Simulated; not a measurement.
EuCd: convergence with scf exx energy threshold

Input of the first run (scf exx energy threshold 0.01); the others differ in this setting and in those tied to it:

File input.yaml:

```yaml
crystal:
  lattice:
    - [3.91685441, 0.0, 0.0]
    - [0.0, 3.91685441, 0.0]
    - [0.0, 0.0, 3.91685441]
  atoms:
    - { symbol: Eu, position: [0.5, 0.5, 0.5], spin: 7.0 }
    - { symbol: Cd, position: [0.0, 0.0, 0.0] }
hamiltonian:
  xc: hse06
  pseudopotentials: { kind: paw }
magnetization:
  spin_polarized: true
kpoints:
  mp_grid: { grid: [4, 4, 4] }
scf:
  occupations: { method: fermi_dirac, width: 0.1 }
  exx: { energy_threshold: 0.01 }
output:
  forces: true
  stress: true
  eigenvalues: true
```

Potentials or basis: built-in PAW.

The run is started by

```sh
$ dft run input.yaml --threads 2 --pin off --max-ram 5632MiB --backend cpu --events-out ev --progress --plain --runs-dir out
```

The cell comes from a database or a generator and needn't be the stable form of this composition.

Hardware: 2 threads of Arm Neoverse V2 (shared host).

```tsv
scf exx energy threshold	energy less the tightest run, at zero smearing (meV/atom)	SCF cycles	CPU time (s)	peak memory (GiB)
0.01	0.00	33	54	0.95
0.001	0.00	33	54	0.95
0.0001	0.00	33	52	0.95
1e-05	0.00	35	57	0.95
1e-06	0.00	37	59	0.95
1e-07	0.00	41	62	0.95
```

Against the tightest run, the energy stays within 1 meV/atom from 0.01 on. The tightest run that finished is the yardstick and may itself not be fully converged.

Caveat, for the tightest run too: the k mesh is coarse (spacing up to 0.40 Å⁻¹), so the values aren't converged, least of all with exact exchange; the magnetic or orbital state may not be the lowest; spin-orbit coupling is left out, which moves the levels of the heavy elements. The state reached can hang on the start; a lower one may exist.
